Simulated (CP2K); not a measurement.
The system is BaFeO3.

```
CELL_PARAMETERS angstrom
4.02000 0.00000 0.00000
0.00000 4.02000 0.00000
0.00000 0.00000 4.02000
ATOMIC_POSITIONS crystal
Ba 0.00000 0.00000 0.00000
Fe 0.50000 0.50000 0.50000
O 0.50000 0.00000 0.50000
O 0.00000 0.50000 0.50000
O 0.50000 0.50000 0.00000
```

Program: CP2K 2026.2. Alike in all runs: task band structure; spin collinear, ferromagnetic start; cell as given; k mesh 7 × 7 × 7.

Q: Order these runs on this cell by their pressure, lowest first.
A. level PBEsol; potentials or basis POTENTIAL_UZH Ba GTH-PBE-q10, Fe GTH-PBE-q16, O GTH-PBE-q6; TZVP-MOLOPT-PBE-GTH basis; smearing fermi-dirac 0.0259 eV; EPS_DEFAULT 1.0E-9; points a segment of the path (NPOINTS) 8; bands added on the path 4; CUTOFF of the grids 600 Ry
B. level LDA; potentials or basis GTH_POTENTIALS Ba GTH-PADE-q10, Fe GTH-PADE-q16, O GTH-PADE-q6; TZVP-MOLOPT-PBE-GTH basis; smearing fermi-dirac 0.0259 eV; EPS_DEFAULT 1.0E-9; points a segment of the path (NPOINTS) 10; bands added on the path 2; CUTOFF of the grids 600 Ry
C. level r2SCAN; potentials or basis POTENTIAL_UZH Ba GTH-SCAN-q10, Fe GTH-SCAN-q16, O GTH-SCAN-q6; TZVP-MOLOPT-SCAN-GTH basis; smearing fermi-dirac 0.05 eV; EPS_DEFAULT 1.0E-10; points a segment of the path (NPOINTS) 6; bands added on the path 2; CUTOFF of the grids 850 Ry

A: B (-15.7 GPa), A (-10.1 GPa), C (-5.6 GPa).

Caveats: the basis of atomic orbitals isn't converged, which shifts pressures, moduli and gaps; a cell with one magnetic atom can't hold antiferromagnetic order, which such compounds often take; the potentials were made for another functional, which shifts forces and pressure (some runs).

Wall time of the runs with 5 atoms in the input: LDA band structure, 77 s; PBEsol band structure, 1.8 min; r2SCAN band structure, 6.8 min. They ran on 4 MPI ranks of Intel Xeon 6975P-C (Granite Rapids). Launch command: `OMP_NUM_THREADS=1 mpirun -n 4 cp2k.psmp -i bafeo3_bands.inp -o bafeo3_bands.out`. The times give a sense of scale, and aren't a controlled comparison. The hosts were shared, so the times are rough.
